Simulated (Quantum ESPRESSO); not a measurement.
Runs of Quantum ESPRESSO 7.5 on InP. Symmetry: P6_3mc, No. 186, hexagonal system. The conventional cell has a = 4.168 Å, b = 4.168 Å, c = 6.840 Å, α = 90.00°, β = 90.00°, γ = 120.00°. Around In (site symmetry 3m) lie 4 P at 2.55 to 2.56 Å. P (site symmetry 3m) has 4 In at 2.55 to 2.56 Å as nearest neighbours. Measurements of this composition are mostly on another form, of space group No. 216.

```csv
level,potentials or basis,form of the LDA correlation,pressure (GPa),largest force (eV/Å)
AM05,PseudoDojo 0.4.1 SR PBE standard,-,(a),0.01
BLYP,PseudoDojo 0.4.1 SR PBE standard,-,5.2,0.01
WC,PseudoDojo 0.4.1 SR PBE standard,-,-0.5,-
PBEsol,PseudoDojo 0.4.1 SR PBEsol standard,-,(b),-
LDA,PseudoDojo 0.4.1 SR LDA standard,PW92,-2.7,0.01
```

Alike in all rows: task dielectric tensor; no spin polarisation; cell as given; k mesh 6 × 6 × 4, shifted; cutoff (eV) 952; smearing fermi-dirac 0.05 eV.

Problem. Estimate the missing entries.

Solution. (a) -0.3; (b) -0.8.

Caveats: the potentials were made for another functional, which shifts forces and pressure (some runs); the cell is more than 3 GPa from zero pressure, which shifts response properties (some runs).

Timing: 5 timed runs behind this (inputs of 4 atoms) took 12 to 13 min of wall time each (median 13 min), on one thread of Arm Neoverse V1. The hosts were shared with other jobs, which can slow a run.
